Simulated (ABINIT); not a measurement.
# Nb3Au (Pm-3n) in ABINIT: reference runs

Reference runs on Nb3Au: the cell as given and a disturbed copy.

Program: ABINIT 10.8.3 (patched build). These are calculated values, not measurements. Logs are shortened: lines on timing, memory, paths and dates and some standing lists are left out, and cuts for length are marked. The log counts tension as positive stress, the text compression.

### Step 1. Starting point

It takes space group Pm-3n (No. 223, cubic). The conventional cell has a = 5.215 Å, b = 5.215 Å, c = 5.215 Å, α = 90.00°, β = 90.00°, γ = 90.00°. Au (site symmetry m-3) has 12 Nb at 2.92 Å as nearest neighbours. Nb (site symmetry -4m2) has 2 Nb at 2.61 Å and 4 Au at 2.92 Å as nearest neighbours.

### Step 2. Single point, PBE

Input file run.abi:

```
# Pseudopotentials
pp_dirpath "./"
pseudos "Au.GGA_PBE-JTH.xml, Nb.GGA_PBE-JTH.xml"

# Structure
structure "poscar:POSCAR"
natom 8

# Plane-wave basis
ecut 20.0
pawecutdg 40.0
pawxcdev 0

# k points
kptopt 1
ngkpt 5 5 5
nshiftk 1
shiftk 0.0 0.0 0.0

# Exchange and correlation
ixc 11

# Bands and occupations
nband 60
occopt 3
tsmear 0.00183747

# SCF cycle
nstep 100
tolvrs 1.0e-9

# Output
iomode 3
prtwf 0
prtden 0
prteig 0
prtebands 0
```

Input file POSCAR:

```
Nb3Au
1.0
    5.2150000000      0.0000000000      0.0000000000
    0.0000000000      5.2150000000      0.0000000000
    0.0000000000      0.0000000000      5.2150000000
Au Nb
2 6
Direct
    0.5000000000      0.5000000000      0.5000000000  Au
    0.0000000000      0.0000000000      0.0000000000  Au
    0.0000000000      0.5000000000      0.2500000000  Nb
    0.0000000000      0.5000000000      0.7500000000  Nb
    0.5000000000      0.2500000000      0.0000000000  Nb
    0.7500000000      0.0000000000      0.5000000000  Nb
    0.5000000000      0.7500000000      0.0000000000  Nb
    0.2500000000      0.0000000000      0.5000000000  Nb
```

Potentials or basis: JTH PAW PBE v2.0.

The run is started by

```
$ mpirun --bind-to none -np 4 abinit run.abi > log 2>&1
```

run.abo:

```text
.Version 10.8.3 of ABINIT
 Symmetries : space group Pm -3 n (#223); Bravais cP (primitive cubic)
================================================================================
 Values of the parameters that define the memory need of the present run
     intxc =       0    ionmov =       0      iscf =      17    lmnmax =      18
     lnmax =       6     mgfft =      40  mpssoang =       3    mqgrid =    3001
     natom =       8  nloc_mem =       2    nspden =       1   nspinor =       1
    nsppol =       1      nsym =      48    n1xccc =       1    ntypat =       2
    occopt =       3   xclevel =       2
       mpw =        4098          nfft =       64000          nkpt =          10
Pmy_natom=         2
 PAW method is used; the additional fine FFT grid is defined by:
   mgfftf=        60    nfftf =    216000
================================================================================
================================================================================

--------------------------------------------------------------------------------
------------- Echo of variables that govern the present computation ------------
--------------------------------------------------------------------------------
 -outvars: echo values of preprocessed input variables --------
            acell      1.0000000000E+00  1.0000000000E+00  1.0000000000E+00 Bohr
              amu      1.96966540E+02  9.29063800E+01
             ecut      2.00000000E+01 Hartree
              ixc          11
         kptrlatt        5    0    0      0    5    0      0    0    5
          kptrlen      4.92746087E+01
            natom           8
            nband          60
            ngfft          40      40      40
          ngfftdg          60      60      60
             nkpt          10
            nstep         100
             nsym          48
           ntypat           2
           occopt           3
        pawecutdg      4.00000000E+01 Hartree
         pawxcdev           0
           prtden           0
        prtebands           0
           prteig           0
            prtwf           0
            rprim      9.8549217466E+00  0.0000000000E+00  0.0000000000E+00
                       0.0000000000E+00  9.8549217466E+00  0.0000000000E+00
                       0.0000000000E+00  0.0000000000E+00  9.8549217466E+00
          spgroup         223
           tolvrs      1.00000000E-09
           tsmear      1.83747000E-03 Hartree
            typat      1  1  2  2  2  2  2  2
           useylm           1
           xangst      2.6075000000E+00  2.6075000000E+00  2.6075000000E+00
                       0.0000000000E+00  0.0000000000E+00  0.0000000000E+00
                       0.0000000000E+00  2.6075000000E+00  1.3037500000E+00
                       0.0000000000E+00  2.6075000000E+00  3.9112500000E+00
                       2.6075000000E+00  1.3037500000E+00  0.0000000000E+00
                       3.9112500000E+00  0.0000000000E+00  2.6075000000E+00
                       2.6075000000E+00  3.9112500000E+00  0.0000000000E+00
                       1.3037500000E+00  0.0000000000E+00  2.6075000000E+00
            xcart      4.9274608733E+00  4.9274608733E+00  4.9274608733E+00
                       0.0000000000E+00  0.0000000000E+00  0.0000000000E+00
                       0.0000000000E+00  4.9274608733E+00  2.4637304367E+00
                       0.0000000000E+00  4.9274608733E+00  7.3911913100E+00
                       4.9274608733E+00  2.4637304367E+00  0.0000000000E+00
                       7.3911913100E+00  0.0000000000E+00  4.9274608733E+00
                       4.9274608733E+00  7.3911913100E+00  0.0000000000E+00
                       2.4637304367E+00  0.0000000000E+00  4.9274608733E+00
             xred      5.0000000000E-01  5.0000000000E-01  5.0000000000E-01
                       0.0000000000E+00  0.0000000000E+00  0.0000000000E+00
                       0.0000000000E+00  5.0000000000E-01  2.5000000000E-01
                       0.0000000000E+00  5.0000000000E-01  7.5000000000E-01
                       5.0000000000E-01  2.5000000000E-01  0.0000000000E+00
                       7.5000000000E-01  0.0000000000E+00  5.0000000000E-01
                       5.0000000000E-01  7.5000000000E-01  0.0000000000E+00
                       2.5000000000E-01  0.0000000000E+00  5.0000000000E-01
            znucl       79.00000   41.00000

================================================================================

 chkinp: Checking input parameters for consistency.

================================================================================
== DATASET  1 ==================================================================

--- !DatasetInfo
iteration_state: {dtset: 1, }
dimensions: {natom: 8, nkpt: 10, mband: 60, nsppol: 1, nspinor: 1, nspden: 1, mpw: 4098, }
cutoff_energies: {ecut:  20.0, pawecutdg:  40.0, }
electrons: {nelect:   1.00000000E+02, charge:   0.00000000E+00, occopt:   3.00000000E+00, tsmear:   1.83747000E-03, }
meta: {optdriver: 0, ionmov: 0, optcell: 0, iscf: 17, paral_kgb: 0, }
...

 Exchange-correlation functional for the present dataset will be:
  GGA: Perdew-Burke-Ernzerhof functional - ixc=11
  J.P.Perdew, K.Burke, M.Ernzerhof, PRL 77, 3865 (1996)

 Real(R)+Recip(G) space primitive vectors, cartesian coordinates (Bohr,Bohr^-1):
 R(1)=  9.8549217  0.0000000  0.0000000  G(1)=  0.1014721  0.0000000  0.0000000
 R(2)=  0.0000000  9.8549217  0.0000000  G(2)=  0.0000000  0.1014721  0.0000000
 R(3)=  0.0000000  0.0000000  9.8549217  G(3)=  0.0000000  0.0000000  0.1014721
 Unit cell volume ucvol=  9.5710490E+02 bohr^3
[... 140 lines left out ...]
    6       0.000000000000      0.000000000000      0.000000000000
    7       0.000000000000      0.000000000000      0.000000000000
    8       0.000000000000      0.000000000000      0.000000000000

 cartesian coordinates (angstrom) at end:
    1      2.60750000000000     2.60750000000000     2.60750000000000
    2      0.00000000000000     0.00000000000000     0.00000000000000
    3      0.00000000000000     2.60750000000000     1.30375000000000
    4      0.00000000000000     2.60750000000000     3.91125000000000
    5      2.60750000000000     1.30375000000000     0.00000000000000
    6      3.91125000000000     0.00000000000000     2.60750000000000
    7      2.60750000000000     3.91125000000000     0.00000000000000
    8      1.30375000000000     0.00000000000000     2.60750000000000

 cartesian forces (hartree/bohr) at end:
    1      0.00000000000000     0.00000000000000     0.00000000000000
    2      0.00000000000000     0.00000000000000     0.00000000000000
    3      0.00000000000000     0.00000000000000    -0.00000000000000
    4      0.00000000000000     0.00000000000000     0.00000000000000
    5      0.00000000000000    -0.00000000000000     0.00000000000000
    6     -0.00000000000000     0.00000000000000     0.00000000000000
    7      0.00000000000000    -0.00000000000000     0.00000000000000
    8     -0.00000000000000     0.00000000000000     0.00000000000000
 frms,max,avg= 6.0068897E-31 1.3341234E-30   0.000E+00  0.000E+00  0.000E+00 h/b

 cartesian forces (eV/Angstrom) at end:
    1      0.00000000000000     0.00000000000000     0.00000000000000
    2      0.00000000000000     0.00000000000000     0.00000000000000
    3      0.00000000000000     0.00000000000000    -0.00000000000000
    4      0.00000000000000     0.00000000000000     0.00000000000000
    5      0.00000000000000    -0.00000000000000     0.00000000000000
    6     -0.00000000000000     0.00000000000000     0.00000000000000
    7      0.00000000000000    -0.00000000000000     0.00000000000000
    8     -0.00000000000000     0.00000000000000     0.00000000000000
 frms,max,avg= 3.0888669E-29 6.8603384E-29   0.000E+00  0.000E+00  0.000E+00 e/A
 length scales=  1.000000000000  1.000000000000  1.000000000000 bohr
              =  0.529177210544  0.529177210544  0.529177210544 angstroms
 Fermi (or HOMO) energy (hartree) =   0.47660   Average Vxc (hartree)=  -0.45233
 Eigenvalues (hartree) for nkpt=  10  k points:
 kpt#   1, nband= 60, wtk=  0.00800, kpt=  0.0000  0.0000  0.0000 (reduced coord)
  -1.54166   -1.53854   -1.53854   -1.52932   -1.52932   -1.52932   -0.69355   -0.69355
  -0.68729   -0.66814   -0.66814   -0.66814   -0.65367   -0.65367   -0.65367   -0.65262
  -0.65262   -0.65262   -0.64901   -0.64901   -0.64901   -0.62119   -0.62119   -0.62119
   0.19273    0.26227    0.26227    0.27727    0.27727    0.27727    0.27911    0.28360
   0.28360    0.29456    0.29456    0.29456    0.35678    0.35678    0.35678    0.38377
   0.39189    0.39189    0.39189    0.39883    0.39883    0.41586    0.43432    0.43432
   0.43432    0.47924    0.47924    0.48419    0.48419    0.48419    0.56089    0.56089
   0.56089    0.59790    0.59790    0.62203
      occupation numbers for kpt#   1
   2.00000    2.00000    2.00000    2.00000    2.00000    2.00000    2.00000    2.00000
   2.00000    2.00000    2.00000    2.00000    2.00000    2.00000    2.00000    2.00000
   2.00000    2.00000    2.00000    2.00000    2.00000    2.00000    2.00000    2.00000
   2.00000    2.00000    2.00000    2.00000    2.00000    2.00000    2.00000    2.00000
   2.00000    2.00000    2.00000    2.00000    2.00000    2.00000    2.00000    2.00000
   2.00000    2.00000    2.00000    2.00000    2.00000    2.00000    2.00000    2.00000
   2.00000    0.38391    0.38391    0.03169    0.03169    0.03169    0.00000    0.00000
   0.00000    0.00000    0.00000    0.00000
 prteigrs : prtvol=0 or 1, do not print more k-points.

--- !EnergyTerms
iteration_state     : {dtset: 1, }
comment             : Components of total free energy in Hartree
kinetic             :  9.64056974718483E+01
hartree             :  6.02028896861352E+01
xc                  : -4.58170685387371E+01
Ewald energy        : -3.66415233453898E+02
psp_core            :  1.71726120122707E+01
local_psp           : -2.67693003115591E+02
PAW spherical_terms :  9.26230538143849E+01
internal            : -4.13521052123587E+02
'-kT*entropy'       : -4.79927176700780E-03
total_energy        : -4.13525851395354E+02
total_energy_eV     : -1.12526116650171E+04
...

--- !EnergyTermsDC
iteration_state     : {dtset: 1, }
comment             : '"Double-counting" decomposition of free energy'
band_energy         : -2.38835031972670E+01
Ewald energy        : -3.66415233453898E+02
psp_core            :  1.71726120122707E+01
xc_dc               : -5.19737080631017E+01
PAW spherical_terms :  1.15787748274488E+01
internal            : -4.13521057874547E+02
'-kT*entropy'       : -4.79927176700780E-03
total_energy_dc     : -4.13525857146314E+02
total_energy_dc_eV  : -1.12526118215087E+04
...

--- !EnergyTermsWithPAWCore
iteration_state     : {dtset: 1, }
comment             : 'Components of total free energy, including PAW core contributions'
Total energy        : -6.09439198641471E+04
Total energy DC     : -6.09439198698980E+04
Total energy (eV)   : -1.65836854276742E+06
Total energy DC (eV): -1.65836854292391E+06
...

 Cartesian components of stress tensor (hartree/bohr^3)
  sigma(1 1)= -7.73311842E-05  sigma(3 2)=  0.00000000E+00
  sigma(2 2)= -7.73311842E-05  sigma(3 1)=  0.00000000E+00
  sigma(3 3)= -7.73311842E-05  sigma(2 1)=  0.00000000E+00

-Cartesian components of stress tensor (GPa)         [Pressure=  2.2752E+00 GPa]
- sigma(1 1)= -2.27516199E+00  sigma(3 2)=  0.00000000E+00
- sigma(2 2)= -2.27516199E+00  sigma(3 1)=  0.00000000E+00
- sigma(3 3)= -2.27516199E+00  sigma(2 1)=  0.00000000E+00

== END DATASET(S) ==============================================================
================================================================================

 -outvars: echo values of variables after computation  --------
            acell      1.0000000000E+00  1.0000000000E+00  1.0000000000E+00 Bohr
           etotal     -4.1352585715E+02
            fcart      2.6682468094E-31  4.3359010653E-31  1.6009480856E-31
                       2.6682468094E-31  4.3359010653E-31  1.6009480856E-31
                       2.6682468094E-31  4.3359010653E-31 -1.3341234047E-30
                       2.6682468094E-31  4.3359010653E-31  3.7355455332E-31
                       2.6682468094E-31 -1.2740878515E-30  1.6009480856E-31
                      -3.7355455332E-31  4.3359010653E-31  1.6009480856E-31
                       2.6682468094E-31 -1.3274527877E-30  1.6009480856E-31
                      -1.2273935323E-30  4.3359010653E-31  1.6009480856E-31
            rprim      9.8549217466E+00  0.0000000000E+00  0.0000000000E+00
                       0.0000000000E+00  9.8549217466E+00  0.0000000000E+00
                       0.0000000000E+00  0.0000000000E+00  9.8549217466E+00
           strten     -7.7331184244E-05 -7.7331184244E-05 -7.7331184244E-05
                       0.0000000000E+00  0.0000000000E+00  0.0000000000E+00
           xangst      2.6075000000E+00  2.6075000000E+00  2.6075000000E+00
                       0.0000000000E+00  0.0000000000E+00  0.0000000000E+00
                       0.0000000000E+00  2.6075000000E+00  1.3037500000E+00
                       0.0000000000E+00  2.6075000000E+00  3.9112500000E+00
                       2.6075000000E+00  1.3037500000E+00  0.0000000000E+00
                       3.9112500000E+00  0.0000000000E+00  2.6075000000E+00
                       2.6075000000E+00  3.9112500000E+00  0.0000000000E+00
                       1.3037500000E+00  0.0000000000E+00  2.6075000000E+00
             xred      5.0000000000E-01  5.0000000000E-01  5.0000000000E-01
                       0.0000000000E+00  0.0000000000E+00  0.0000000000E+00
                       0.0000000000E+00  5.0000000000E-01  2.5000000000E-01
                       0.0000000000E+00  5.0000000000E-01  7.5000000000E-01
                       5.0000000000E-01  2.5000000000E-01  0.0000000000E+00
                       7.5000000000E-01  0.0000000000E+00  5.0000000000E-01
                       5.0000000000E-01  7.5000000000E-01  0.0000000000E+00
                       2.5000000000E-01  0.0000000000E+00  5.0000000000E-01
 Calculation completed.
```

It took 60 s on 4 MPI ranks of Arm Neoverse V2, shared host; peak memory 0.64 GiB.

What came out:

* Free energy: -11252.6118 eV
* Pressure: 2.3 GPa
* Band gap on the k mesh: none (metal or under the smearing width)
* Valence electrons inside the program's atomic spheres: Au 9.66; Nb 10.17

Spin-orbit coupling is left out, which matters for the levels of Au.

### Step 3. Single point, PBE

Input file run.py:

```python
import json, os
import numpy as np
from ase.units import GPa
from ase.calculators.abinit import Abinit, AbinitProfile
from ase.io import read

atoms = read('Nb3Au.cif')

profile = AbinitProfile(command='mpirun --bind-to none -np 4 abinit', pp_paths=[os.path.abspath('pseudos')])
params = dict(
    pps='pawxml', xc='PBE',
    ecut=544.2277,
    pawecutdg=1088.4554,
    pawxcdev=0,
    kptopt=1,
    ngkpt=[5, 5, 5],
    nshiftk=1,
    shiftk=[0.0, 0.0, 0.0],
    ixc=11,
    nband=60,
    occopt=3,
    tsmear=0.05,
    nstep=100,
    tolvrs=1e-09,
    prtwf=0,
    prtden=0,
)

atoms.calc = Abinit(profile=profile, directory='run', **params)
energy = atoms.get_potential_energy()
forces = atoms.get_forces()
stress = atoms.get_stress()
print(f'energy {energy:.6f} eV')
print('forces (eV/A)')
print(np.round(forces, 5))
print('stress (GPa, Voigt, tension positive)', np.round(stress / GPa, 4))
json.dump(dict(energy=energy, forces=forces.tolist(), stress=stress.tolist(), cell=atoms.cell.tolist(), frac=atoms.get_scaled_positions(wrap=False).tolist()), open('results.json', 'w'))
```

Input file Nb3Au.cif:

```cif
data_Nb3Au
_cell_length_a 5.21500000
_cell_length_b 5.21500000
_cell_length_c 5.21500000
_cell_angle_alpha 90.00000000
_cell_angle_beta 90.00000000
_cell_angle_gamma 90.00000000
_space_group_name_H-M_alt 'P1'
_space_group_name_Hall 'P 1'
_space_group_IT_number 1
loop_
_space_group_symop_operation_xyz
'x,y,z'
loop_
_atom_site_label
_atom_site_type_symbol
_atom_site_symmetry_multiplicity
_atom_site_Wyckoff_symbol
_atom_site_fract_x
_atom_site_fract_y
_atom_site_fract_z
_atom_site_occupancy
Au1 Au 1 a 0.5000000000 0.5000000000 0.5000000000 1
Au2 Au 1 a 0.0000000000 0.0000000000 0.0000000000 1
Nb1 Nb 1 a 0.0000000000 0.5000000000 0.2500000000 1
Nb2 Nb 1 a 0.0000000000 0.5000000000 0.7500000000 1
Nb3 Nb 1 a 0.5000000000 0.2500000000 0.0000000000 1
Nb4 Nb 1 a 0.7500000000 0.0000000000 0.5000000000 1
Nb5 Nb 1 a 0.5000000000 0.7500000000 0.0000000000 1
Nb6 Nb 1 a 0.2500000000 0.0000000000 0.5000000000 1
```

Potentials or basis: JTH PAW PBE v2.0.

The run is started by

```
$ python run.py
```

Run time: 60 s. Hardware: 4 threads of Arm Neoverse V2, shared host; peak memory 0.6 GiB.

Results (log left out):

```
Free energy                                           : -11252.6118 eV
Pressure                                              : 2.3 GPa
Band gap on the k mesh                                : none (metal or under the smearing width)
Valence electrons inside the program's atomic spheres : Au 9.66; Nb 10.17
```

Levels at points of the mesh, in eV from the Fermi level:
```
           k point  band 47  band 48  band 49  band 50  band 51  band 52  band 53  band 54
(0.00, 0.00, 0.00)    -1.15    -1.15    -1.15     0.07     0.07     0.21     0.21     0.21
```

The run has no spin-orbit coupling, so splittings on Au are missing.

### Step 4. Single point, PBE (atoms moved at random, drawn with an rms of 0.05 Å)

Edit run.abi of step 2 so:

```diff
@@ -5,4 +5,23 @@
 # Structure
-structure "poscar:POSCAR"
+acell 5.215 5.215 5.215 Angstrom
+rprim
+     1.0000000000     0.0000000000     0.0000000000
+     0.0000000000     1.0000000000     0.0000000000
+     0.0000000000     0.0000000000     1.0000000000
+ntypat 2
+znucl 79 41
 natom 8
+typat 1 1 2 2 2 2 2 2
+xred
+     0.4946490000     0.5022500000     0.4939440000
+    -0.0021520000     0.0024260000    -0.0062110000
+     0.0016910000     0.5050370000     0.2406030000
+     0.0073390000     0.4917640000     0.7427830000
+     0.5034340000     0.2473660000     0.0159130000
+     0.7407620000     0.0042730000     0.5026120000
+     0.4998730000     0.7548390000     0.0039760000
+     0.2477630000    -0.0039410000     0.4958450000
+chkprim 0
+chksymtnons 0
+tolsym 1.0e-6
 
@@ -25,3 +44,3 @@
 occopt 3
-tsmear 0.00183747
+tsmear 0.05 eV
 
@@ -37 +56,3 @@
 prtebands 0
+enunit 2
+prtvol 2
```

The run is started by

```
$ mpirun --bind-to none -np 4 abinit run.abi > log 2>&1
```

It took 6.5 min on 4 MPI ranks of Arm Neoverse V2, shared host; peak memory 0.88 GiB.

The run converged. Its results:

```yaml
Free_energy: -11252.5339 eV
Pressure: 2.6 GPa
Largest_force: 0.652 eV/Å
Band_gap_on_the_k_mesh: none (metal or under the smearing width)
Valence_electrons_inside_the_program's_atomic_spheres: Au 9.66; Nb 10.16, 10.14, 10.17
```

Forces in eV/Å, atoms in the order of the input:
```
Au   0.356 -0.057  0.543
Au   0.092 -0.154  0.122
Nb  -0.229  0.006  0.185
Nb  -0.283  0.196  0.084
Nb  -0.185  0.291 -0.494
Nb   0.422 -0.110 -0.075
Nb   0.044 -0.335 -0.394
Nb  -0.217  0.163  0.029
```

Stress tensor (GPa, compression positive):
```
 2.58 -0.47 -0.02
-0.47  2.98 -0.03
-0.02 -0.03  2.25
```

Levels at points of the mesh, in eV from the Fermi level:
| k point | band 48 | band 49 | band 50 | band 51 | band 52 | band 53 |
| --- | --- | --- | --- | --- | --- | --- |
| (0.00, 0.00, 0.00) | -1.15 | -1.14 | 0.00 | 0.14 | 0.20 | 0.20 |
